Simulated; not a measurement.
MgRh2O4: Core-electron binding energies

Cell: a COD entry, its atoms then relaxed with PBE in this cell; a hole's nearest image is 6.0 Å away.

Space group Fd-3m:1 (No. 227); a = 8.5300 Å.

| site | Wyckoff | site symmetry | x | y | z |
| --- | --- | --- | --- | --- | --- |
| Mg1 | 8a | -43m | 0.5000 | 0.5000 | 0.0000 |
| Rh3 | 16d | .-3m | 0.1250 | 0.1250 | 0.6250 |
| O7 | 32e | .3m | 0.8847 | 0.8847 | 0.3847 |

One atom of each set is listed; the run and its k-mesh use a cell of 14 atoms with edges of 6.03, 6.03, 6.03 Å.

Level of theory: DFT, PBE, plane waves and PAW, scalar-relativistic, 420 eV cutoff, Γ-centred 4×4×4 k-points, fixed occupations.

Each value is a total-energy difference between the cell with one core hole and the ground state (ΔSCF), counted from the top of the valence band. The valence electrons get no spin in the cell with the hole, so they can't polarise against the unpaired core electron; that puts absolute values high, by some tenths of an eV and in some cases by about 1 eV. The periodic images are corrected with the calculated ε∞ = 6.92.

Q: What binding energies does the calculation give for Mg 1s, Rh 3d, O 1s?

A: 

```tsv
line	atom	first shell	E_B (eV)	j = l + ½ / j = l − ½ (eV)
Mg 1s	1	4 O at 1.99 Å	1301.4	–
Rh 3d	3	6 O at 2.05 Å	307.8	305.9 / 310.6
O 1s	7	1 Mg at 1.99 Å, 3 Rh at 2.05 Å	529.4	–
```

For p, d and f shells E_B is the weighted mean of the two lines, whose splitting comes from the free atom's Dirac orbitals.

The program doubts some values: the cell is too small to check the potential alignment. Absolute PBE values can be off by an eV or more, and the 3d and 4f lines of heavy atoms by several eV. Multiplets, satellites and widths aren't calculated.

The cell isn't at the calculated equilibrium (pressure 6 GPa in the ground-state run).

The run took 50 s of wall time (50 s of CPU time) and 0.53 GiB at its peak, on 1 thread of Arm Neoverse V2 (aarch64; 8 cores open to the job, memory cap 3.0 GiB, no GPU), a shared host with a load of 0.4 a core.
